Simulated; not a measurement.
## A series in volume scale on VRu

All results are calculated. Periodic Kohn-Sham DFT of a crystal at fixed atoms, scaled to volume_scale times the given cell; pressure positive in compression, energy less spherical unpolarised free atoms, largest_vzz the field gradient of largest size among the nuclei.

The cell before it is scaled or strained (space group P4/mmm, No. 123):
```
cell vectors (Å)
   2.9600     0.0000     0.0000
   0.0000     2.9600     0.0000
   0.0000     0.0000     3.0900
atoms (fractions of the cell vectors)
V   0.50000  0.50000  0.50000
Ru  0.00000  0.00000  0.00000
```

Settings of every row: method frozen-core PAW; functional PBE; relativity scalar; k mesh 12x12x12; filling fermi-dirac; smearing width 0.03 eV; wave cutoff 420 eV; paw set soft_2.

Atom:
```
element  start moment (bohr magneton)
      V                           1.5
     Ru                             0
```

Limits: field gradient without spin-orbit coupling on heavy atoms; no gap: field gradients move with the k mesh.

```
row  volume scale  V (Å³/atom)  pressure (GPa)  cell moment (bohr magneton)  largest V_zz (1e21 V/m^2)
  1          0.95        12.86          15.277                        0.099                      3.793
  2         0.975       13.198               ?                            ?                          ?
  3             1       13.537           1.308                        0.539                      3.639
  4         1.025       13.875          -4.408                        0.625                      3.597
  5          1.05       14.214          -9.404                         0.69                      3.551
```

Question: what pressure should row 2 give?

Worked fit of pressure. Take u = (V_r/V)^(2/3) − 1 with V_r = 13.706 Å³ an atom, which is twice the finite (Eulerian) strain; such expansions in the strain, on which the Birch-Murnaghan equation of state is built, carry the rest volume and the bulk modulus. The shown rows have u = 0.04339, 0.00831, -0.00814, -0.02397. Least squares give pressure = −1.6461 + 347.273 × u + 985.3 × u² GPa; a straight line predicts inner rows, each left out in turn, worse (root mean square 0.68 against 0.00072 GPa). All shown rows lie on it to the printed digit. The pressure vanishes at u = 0.0047, or V = 13.61 Å³ an atom, and there the bulk modulus at fixed shape and fractions is B = −V dP/dV = (2/3)(1 + u) dP/du = 239 GPa. Letting shape and atoms relax would as a rule lower it, by much in layered, chain or molecular crystals. The withheld row has u = 0.0255, so the fit gives −1.6461 + 347.273 × (0.0255) + 985.3 × (0.0255)² = 7.850 GPa.

The calculation gave 7.638 GPa. The fit lies 0.212 GPa (2.8 % of the value, 0.86 % of the column's range) above it; its largest miss of a shown row is 0.000 GPa.

The other values of row 2: cell moment 0.276 bohr magneton; largest V_zz 3.653 1e21 V/m^2.

Run times: 5 timed runs behind this (inputs of 2 atoms) needed 25 to 61 s of wall time each (median 29 s), on one thread of Arm Neoverse V1. Launch command: `dft run input.yaml --threads 1 --pin off --max-ram 3072MiB --backend cpu --events-out ev --progress --plain --runs-dir out`. The hosts were shared, so the times are rough. The program was a development build.
